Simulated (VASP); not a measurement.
# CdS (Greenockite) (P6_3mc) in VASP: notebook, part 2 of 2

VASP 6.6.1. Earlier steps stand in the parts before.

## 4. Dielectric tensor, PBE

File INCAR:

```
PREC = Accurate
ENCUT = 520
EDIFF = 1E-8
ISMEAR = 0
SIGMA = 0.03
LREAL = False
LASPH = True
NELM = 80
ALGO = Fast
ISIF = 2
LWAVE = False
LCHARG = False
GGA = PE
LEPSILON = True
KPAR = 2
```

File KPOINTS:

```
regular mesh
0
Gamma
  12 12 7
```

File POSCAR:

```
CdS                                     
1.0
    4.1314640066      0.0000000000     -0.0000000000
   -2.0657320033      3.5779527845     -0.0000000000
   -0.0000000000      0.0000000000      6.7246200047
  Cd              S             
     2     2
Direct
     0.3333333332999970    0.6666666667000030    0.9993194298706768
     0.6666666667000030    0.3333333332999970    0.4993194298706768
     0.3333333332999970    0.6666666667000030    0.3756805701293232
     0.6666666667000030    0.3333333332999970    0.8756805701293232
```

Potentials or basis: VASP PAW PBE potentials, release 64 (Cd, S).

Command:

```bash
> cat potpaw_PBE.64/Cd/POTCAR potpaw_PBE.64/S/POTCAR > POTCAR
> mpirun -np 2 vasp_std > vasp.out
```

OUTCAR:

```text
PREC = Accurate
   ENCUT = 520
   EDIFF = 1E-8
   ISMEAR = 0
   LREAL = False
   LASPH = True
   NELM = 80
   ISIF = 2
   GGA = PE
   LEPSILON = True

 ion  position               nearest neighbor table
   1  0.333  0.667  0.999-   4 2.53   4 2.53   4 2.53   3 2.53
   2  0.667  0.333  0.499-   3 2.53   3 2.53   3 2.53   4 2.53
   3  0.333  0.667  0.376-   2 2.53   2 2.53   2 2.53   1 2.53
   4  0.667  0.333  0.876-   1 2.53   1 2.53   1 2.53   2 2.53

  LATTYP: Found a hexagonal cell.
 ALAT       =     4.1314640066
 C/A-ratio  =     1.6276603146

  Lattice vectors:

 A1 = (   4.1314640066,   0.0000000000,   0.0000000000)
 A2 = (  -2.0657320033,   3.5779527845,   0.0000000000)
 A3 = (   0.0000000000,   0.0000000000,   6.7246200047)

Analysis of symmetry for initial positions (statically):
=====================================================================
 Subroutine PRICEL returns:
 Original cell was already a primitive cell.

 Routine SETGRP: Setting up the symmetry group for a
 hexagonal supercell.

 Subroutine GETGRP returns: Found 12 space group operations
[... 835 lines left out ...]
  free energy    TOTEN  =        -1.50731944 eV

  energy without entropy =       -1.50731944

------------------------ aborting loop because EDIFF is reached ----------------------------------------

 PIEZOELECTRIC TENSOR FIELD DIRECTION 3  (e Angst)
 -----------------------------------------------------------------------------
     2.05658  0.00000  0.00000           ( -0.02030  0.00000  0.00000)
    -0.00000  2.05658  0.00000           ( -0.00000 -0.02030  0.00000)
    -0.00000 -0.00000 -4.20226           ( -0.00000  0.00000  0.04121)

 PIEZOELECTRIC TENSOR FIELD DIRECTION 3  (C/m^2)
 -----------------------------------------------------------------------------
     0.33148  0.00000  0.00000
    -0.00000  0.33148  0.00000
    -0.00000 -0.00000 -0.67731

 MACROSCOPIC STATIC DIELECTRIC TENSOR (including local field effects in DFT)
 ------------------------------------------------------
           5.990983    -0.000000     0.000000
           0.000000     5.990983     0.000000
           0.000000     0.000000     6.078362
 ------------------------------------------------------

 PIEZOELECTRIC TENSOR (including local field effects)  for field in x, y, z        (e  Angst)
          XX          YY          ZZ          XY          YZ          ZX
  --------------------------------------------------------------------------------
  x    -0.00000     0.00000     0.00000     0.00000     0.00000     2.09736
  y    -0.00000     0.00000     0.00000     0.00000     2.09736     0.00000
  z     2.05658     2.05658    -4.20226     0.00000     0.00000     0.00000

 PIEZOELECTRIC TENSOR (including local field effects)  for field in x, y, z        (C/m^2)
          XX          YY          ZZ          XY          YZ          ZX
  --------------------------------------------------------------------------------
  x    -0.00000     0.00000     0.00000     0.00000     0.00000     0.33805
  y    -0.00000     0.00000     0.00000     0.00000     0.33805     0.00000
  z     0.33148     0.33148    -0.67731     0.00000     0.00000     0.00000

 BORN EFFECTIVE CHARGES (including local field effects) (in |e|, cummulative output)
 ---------------------------------------------------------------------------------
 ion    1
    1     2.12981     0.00000    -0.00000
    2    -0.00000     2.12981     0.00000
    3     0.00000     0.00000     2.21903
 ion    2
    1     2.12981     0.00000     0.00000
    2     0.00000     2.12981     0.00000
    3     0.00000     0.00000     2.21903
 ion    3
    1    -2.12981     0.00000     0.00000
    2     0.00000    -2.12981     0.00000
    3     0.00000    -0.00000    -2.21903
 ion    4
    1    -2.12981     0.00000    -0.00000
    2     0.00000    -2.12981     0.00000
    3    -0.00000     0.00000    -2.21903
```

stdout:

```text
POSCAR found type information on POSCAR CdS
 POSCAR found :  2 types and       4 ions
 scaLAPACK will be used
 LDA part: xc-table for (Slater+PW92), standard interpolation
 POSCAR, INCAR and KPOINTS ok, starting setup
 FFT: planning ... GRIDC
 FFT: planning ... GRID_SOFT
 FFT: planning ... GRID
 WAVECAR not read
 entering main loop
 Linear response reoptimize wavefunctions to high precision
 Linear response G [H, r] |phi>, progress :
  Direction:   1
 Linear response G [H, r] |phi>, progress :
  Direction:   2
 Linear response G [H, r] |phi>, progress :
  Direction:   3
 Linear response to external field (no local field effect), progress :
  Direction:   1
 dielectric tensor                  component  1 :     5.596    -1.810    -0.521
 Linear response to external field (no local field effect), progress :
  Direction:   2
 dielectric tensor                  component  2 :    -1.810     7.102    -0.502
 Linear response to external field (no local field effect), progress :
  Direction:   3
 dielectric tensor                  component  3 :    -0.521    -0.501     6.412
 Linear response to external field, progress :
  Direction:   1
 dielectric tensor                  component  1 :     5.991    -0.211     0.000
 Linear response to external field, progress :
  Direction:   2
 dielectric tensor                  component  2 :    -0.671     5.991     0.000
 Linear response to external field, progress :
  Direction:   3
 dielectric tensor                  component  3 :    -0.528    -0.508     6.078
 Born effective charges drift removed
```

It took 22 min on 2 MPI ranks of Intel Xeon Platinum 8259CL at 2.50GHz (Skylake/Cascade Lake), shared host; peak memory 1.3 GiB.

Results:

```
Band gap on the k mesh                  : 1.22 eV, direct
Electronic dielectric tensor (diagonal) : 5.99, 5.99, 6.08
Born charges (mean of the diagonal)     : Cd +2.16; S -2.16 e
```

Levels at points of the mesh, in eV from the valence-band top:
```csv
k point,band 16,band 17,band 18,band 19,band 20,band 21
"(0.00, 0.00, 0.00)",-0.05,0.00,0.00,1.22,2.80,6.48
"(0.50, 0.00, 0.00)",-1.88,-1.30,-0.76,3.73,3.89,5.10
```

Electronic dielectric tensor:
```
5.99 0.00 0.00
0.00 5.99 0.00
0.00 0.00 6.08
```

Born effective charge tensors (e):
atom 1, Cd
```
2.13 0.00 0.00
0.00 2.13 0.00
0.00 0.00 2.22
```
atom 2, Cd
```
2.13 0.00 0.00
0.00 2.13 0.00
0.00 0.00 2.22
```
atom 3, S
```
-2.13  0.00  0.00
 0.00 -2.13  0.00
 0.00  0.00 -2.22
```
atom 4, S
```
-2.13  0.00  0.00
 0.00 -2.13  0.00
 0.00  0.00 -2.22
```

Caveat: an odd mesh through Γ misses points on the zone boundary, where band edges often lie.

## 5. Optical spectrum, PBE

File INCAR:

```
PREC = Accurate
ENCUT = 520
EDIFF = 1E-6
ISMEAR = 0
SIGMA = 0.03
LREAL = False
LASPH = True
NELM = 80
ALGO = Fast
ISIF = 2
LWAVE = False
LCHARG = False
GGA = PE
LOPTICS = True
NBANDS = 50
NEDOS = 2000
CSHIFT = 0.05
KPAR = 2
```

File KPOINTS:

```
regular mesh
0
Gamma
  9 9 4
```

POSCAR is that of step 4.

Potentials or basis: VASP PAW PBE potentials, release 64 (Cd, S).

Command:

```bash
> cat potpaw_PBE.64/Cd/POTCAR potpaw_PBE.64/S/POTCAR > POTCAR
> mpirun -np 2 vasp_std > vasp.out
```

OUTCAR:

```text
PREC = Accurate
   ENCUT = 520
   EDIFF = 1E-6
   ISMEAR = 0
   LREAL = False
   LASPH = True
   NELM = 80
   ISIF = 2
   GGA = PE

 ion  position               nearest neighbor table
   1  0.333  0.667  0.999-   4 2.53   4 2.53   4 2.53   3 2.53
   2  0.667  0.333  0.499-   3 2.53   3 2.53   3 2.53   4 2.53
   3  0.333  0.667  0.376-   2 2.53   2 2.53   2 2.53   1 2.53
   4  0.667  0.333  0.876-   1 2.53   1 2.53   1 2.53   2 2.53

  LATTYP: Found a hexagonal cell.
 ALAT       =     4.1314640066
 C/A-ratio  =     1.6276603146

  Lattice vectors:

 A1 = (   4.1314640066,   0.0000000000,   0.0000000000)
 A2 = (  -2.0657320033,   3.5779527845,   0.0000000000)
 A3 = (   0.0000000000,   0.0000000000,   6.7246200047)

Analysis of symmetry for initial positions (statically):
=====================================================================
 Subroutine PRICEL returns:
 Original cell was already a primitive cell.

 Routine SETGRP: Setting up the symmetry group for a
 hexagonal supercell.

 Subroutine GETGRP returns: Found 12 space group operations
 (whereof  6 operations were pure point group operations)
 out of a pool of 24 trial point group operations.

The static configuration has the point symmetry C_3v.
 The point group associated with its full space group is C_6v.

Analysis of symmetry for dynamics (positions and initial velocities):
=====================================================================
 Subroutine PRICEL returns:
 Original cell was already a primitive cell.

 Routine SETGRP: Setting up the symmetry group for a
 hexagonal supercell.

 Subroutine GETGRP returns: Found 12 space group operations
 (whereof  6 operations were pure point group operations)
 out of a pool of 24 trial point group operations.

The dynamic configuration has the point symmetry C_3v.
 The point group associated with its full space group is C_6v.

 Subroutine INISYM returns: Found 12 space group operations
 (whereof  6 operations are pure point group operations),
 and found     1 'primitive' translations
[... 143 lines left out ...]
  ext. energy  EPLUGINS =         0.00000000
  ---------------------------------------------------
  free energy    TOTEN  =       -12.25008577 eV

  energy without entropy =      -12.25008577  energy(sigma->0) =      -12.25008577

 E-fermi :   1.4350     XC(G=0):  -9.1356

 val. band max:        1.2977245918   @ k =   0.0000   0.0000   0.0000
 cond. band min:       2.5215712423   @ k =   0.0000   0.0000   0.0000
 fundamental gap:      1.2238466505
 Fermi energy:         1.4350355135

 k-point     1 :       0.0000    0.0000    0.0000
  band No.  band energies     occupation
      1     -11.0654      2.00000
      2     -10.6348      2.00000
      3      -6.4044      2.00000
      4      -6.3967      2.00000
      5      -6.3967      2.00000
      6      -6.3121      2.00000
[... 781 lines left out ...]
     29      12.7521      0.00000
     30      12.7521      0.00000

 [... further k-points ...]

 [bands above 30 left out]

------------------------ aborting loop because EDIFF is reached ----------------------------------------

  FORCE on cell =-STRESS in cart. coord.  units (eV):
  Direction    XX          YY          ZZ          XY          YZ          ZX
  --------------------------------------------------------------------------------------
  -------------------------------------------------------------------------------------
  Total        1.9350167      1.9350167      1.9509811      0.0000000      0.0000000      0.0000000
  in kB       31.1881035     31.1881035     31.4454140      0.0000000      0.0000000      0.0000000
  external PRESSURE =      31.2738736 kB  Pullay stress =       0.0000000 kB

 VOLUME and BASIS-vectors are now :
 -----------------------------------------------------------------------------
  energy-cutoff  :      520.00
  volume of cell :       99.40
      direct lattice vectors                 reciprocal lattice vectors
     4.131464007  0.000000000  0.000000000     0.242044950  0.139744717  0.000000000
    -2.065732003  3.577952784  0.000000000     0.000000000  0.279489434  0.000000000
     0.000000000  0.000000000  6.724620005     0.000000000  0.000000000  0.148707287

 POSITION                                       TOTAL-FORCE (eV/Angst)
 -----------------------------------------------------------------------------------
     -0.00000      2.38530      6.72004         0.000000     -0.000000     -0.001693
      2.06573      1.19265      3.35773        -0.000000      0.000000     -0.001693
     -0.00000      2.38530      2.52631        -0.000000      0.000000      0.001693
      2.06573      1.19265      5.88862         0.000000      0.000000      0.001693
 -----------------------------------------------------------------------------------
    total drift:                               -0.000000     -0.000000     -0.001381

  FREE ENERGIE OF THE ION-ELECTRON SYSTEM (eV)
  ---------------------------------------------------
  free  energy   TOTEN  =       -12.2500857739 eV

  energy  without entropy=      -12.2500857739  energy(sigma->0) =      -12.25008577

 electrical conductivity sigma (Mega S m-1) (frequency dependency in vasprun.xml)
  --------------------------------------------------------------------------------------
       0.000      -0.000       0.000
      -0.000       0.000       0.000
      -0.000       0.000       0.000

  frequency dependent IMAGINARY DIELECTRIC FUNCTION (independent particle, no local field effects) density-density
     E(ev)      X         Y         Z        XY        YZ        ZX
  --------------------------------------------------------------------------------------------------------------
     0.00000     0.00000     0.00000     0.00000     0.00000     0.00000     0.00000
     0.45145     0.02681     0.02681     0.02703    -0.00000     0.00000    -0.00000
     0.90289     0.13421     0.13421     0.11677    -0.00000     0.00000    -0.00000
     1.35434     0.67934     0.67934     1.43850    -0.00000     0.00000    -0.00000
     1.80578     0.42627     0.42627     0.53709    -0.00000     0.00000     0.00000
     2.25723     1.96414     1.96414     0.53676    -0.00000     0.00000    -0.00000
[... 92 lines left out ...]
    44.24171     0.00042     0.00042     0.00042     0.00000     0.00000    -0.00000
    44.69316     0.00041     0.00041     0.00041     0.00000     0.00000    -0.00000

  frequency dependent      REAL DIELECTRIC FUNCTION (independent particle, no local field effects) density-density
     E(ev)        X           Y           Z          XY          YZ          ZX
  --------------------------------------------------------------------------------------------------------------
     0.00000     6.37628     6.37628     6.50469    -0.00000     0.00000    -0.00000
     0.45145     6.48638     6.48638     6.61684    -0.00000     0.00000    -0.00000
     0.90289     7.03142     7.03142     7.13322    -0.00000     0.00000    -0.00000
     1.35434     5.17902     5.17902     4.88852    -0.00000     0.00000    -0.00000
     1.80578     7.55557     7.55557     8.11064    -0.00000     0.00000    -0.00000
     2.25723     5.67113     5.67113     5.06539     0.00000     0.00000    -0.00000
[... 92 lines left out ...]
    44.24171     0.84033     0.84033     0.84035    -0.00000     0.00000     0.00000
    44.69316     0.84409     0.84409     0.84411    -0.00000     0.00000     0.00000

  frequency dependent IMAGINARY DIELECTRIC FUNCTION (independent particle, no local field effects) current-current
     E(ev)      X         Y         Z        XY        YZ        ZX
  --------------------------------------------------------------------------------------------------------------
     0.00000    23.82020    23.82020    24.38914     0.00000     0.00000    -0.00000
     0.45145     1.24215     1.24215     1.27126     0.00000     0.00000    -0.00000
     0.90289     0.80284     0.80284     0.79649     0.00000     0.00000    -0.00000
     1.35434     0.98124     0.98124     1.70675     0.00000     0.00000    -0.00000
     1.80578     0.79105     0.79105     0.93278     0.00000    -0.00000    -0.00000
     2.25723     2.16107     2.16107     0.71524     0.00000     0.00000    -0.00000
[... 92 lines left out ...]
    44.24171     0.00006     0.00006     0.00006    -0.00000     0.00000     0.00000
    44.69316     0.00006     0.00006     0.00006    -0.00000     0.00000     0.00000

  frequency dependent      REAL DIELECTRIC FUNCTION (independent particle, no local field effects) current-current
     E(ev)        X           Y           Z          XY          YZ          ZX
  --------------------------------------------------------------------------------------------------------------
     0.00000     6.37152     6.37152     6.49981     0.00000     0.00000    -0.00000
     0.45145     6.48052     6.48052     6.61092     0.00000     0.00000    -0.00000
     0.90289     7.01772     7.01772     7.12118     0.00000     0.00000    -0.00000
     1.35434     5.13755     5.13755     4.79222     0.00000     0.00000    -0.00000
     1.80578     7.53527     7.53527     8.08521     0.00000     0.00000    -0.00000
     2.25723     5.57867     5.57867     5.04653     0.00000     0.00000    -0.00000
[... 92 lines left out ...]
    44.24171     0.84034     0.84034     0.84035    -0.00000    -0.00000    -0.00000
    44.69316     0.84410     0.84410     0.84412    -0.00000    -0.00000    -0.00000
```

It took 97 s on 2 MPI ranks of Intel Xeon Platinum 8259CL at 2.50GHz (Skylake/Cascade Lake), shared host; peak memory 0.42 GiB.

Results:

```
Free energy            : -12.2501 eV
Pressure               : 3.1 GPa
Band gap on the k mesh : 1.22 eV, direct
```

Levels at points of the mesh, in eV from the valence-band top:
| k point | band 14 | band 15 | band 16 | band 17 | band 18 | band 19 | band 20 | band 21 | band 22 | band 23 |
| --- | --- | --- | --- | --- | --- | --- | --- | --- | --- | --- |
| (0.00, 0.00, 0.00) | -0.76 | -0.76 | -0.05 | 0.00 | 0.00 | 1.22 | 2.80 | 6.48 | 6.48 | 6.78 |
| (0.00, 0.00, 0.50) | -2.47 | -0.39 | -0.39 | -0.39 | -0.39 | 2.87 | 2.87 | 6.19 | 6.19 | 6.83 |

Dielectric function (mean over the directions given):
| energy (eV) | real part | imaginary part |
| --- | --- | --- |
| 0.27 | 6.46 | 0.01 |
| 1.26 | 5.58 | 3.28 |
| 2.26 | 5.47 | 1.49 |
| 3.34 | 7.64 | 1.34 |
| 4.33 | 4.69 | 4.43 |
| 5.42 | 4.79 | 10.50 |
| 6.41 | 3.24 | 7.48 |
| 7.49 | 1.22 | 7.26 |
| 8.49 | -2.51 | 3.95 |
| 9.57 | -1.31 | 2.01 |
| 10.56 | -0.99 | 1.66 |
| 11.65 | -0.59 | 1.45 |
| 12.64 | -0.14 | 1.00 |
| 13.72 | 0.10 | 0.80 |
| 14.72 | -0.04 | 1.00 |
| 15.80 | 0.15 | 0.64 |
| 16.79 | 0.05 | 0.47 |
| 17.88 | 0.13 | 0.56 |
| 18.87 | 0.46 | 0.42 |
| 19.95 | 0.27 | 0.50 |

Caveat: spectra need much finer meshes, so this one isn't converged; independent-particle spectra lack excitons.

## 6. Overview

| task | level | spin | k mesh | further INCAR settings | monkhorst-Pack mesh | gap on the mesh (eV) |
| --- | --- | --- | --- | --- | --- | --- |
| band structure | TB-mBJ | off | 9 × 9 × 4 | ALGO = Normal; EDIFF = 1e-06 | - | 2.73 |
| band structure | TB-mBJ | SOC, no magnetisation | 6 × 6 × 3 | ALGO = Normal; EDIFF = 1e-06 | - | - |
| dielectric tensor | PBE | off | 12 × 12 × 7 | ALGO = Fast; EDIFF = 1e-08 | no | 1.22 |
| optical spectrum | PBE | off | 9 × 9 × 4 | ALGO = Fast; EDIFF = 1e-06; NBANDS = 50 | - | 1.22 |

Alike in all rows: potentials or basis VASP PAW PBE potentials, release 64 (Cd, S); cell as given; cutoff (eV) 520; smearing gaussian 0.03 eV.

On the cell as given the gap runs from 1.22 eV (PBE) to 2.73 eV (TB-mBJ); the meshes differ, which moves gaps too.

Caveats: the PAW data sets were made with another functional, which shifts forces and pressure a little (some runs); an odd mesh through Γ misses points on the zone boundary, where band edges often lie (some runs); spectra need much finer meshes, so this one isn't converged (some runs); independent-particle spectra lack excitons (some runs).

Total energies depend on the potentials used, so only differences within one code and one set of settings carry meaning.

## 7. Against experiment

Step 2. Measured gap of CdS: 2.5809 eV (quoted in “Isotope dependence of band-gap energy”, 2008, arxiv:0807.2152). This calculation gives 2.73 eV (+0.15 eV). Spin-orbit coupling on Cd is left out. The value is that of TB-mBJ, without temperature or zero-point motion.

Step 4. The gap isn't set beside the deposited one, since this odd mesh misses points on the zone boundary.

Step 5. Measured gap of CdS: 2.5809 eV (quoted in “Isotope dependence of band-gap energy”, 2008, arxiv:0807.2152). This calculation gives 1.22 eV (-1.36 eV). So large a miss can be the level of theory's own, or it may mean another phase, state or a wrong row. Spin-orbit coupling on Cd is left out. The value is that of PBE, without temperature or zero-point motion. Semilocal functionals fall short of measured gaps as a rule.
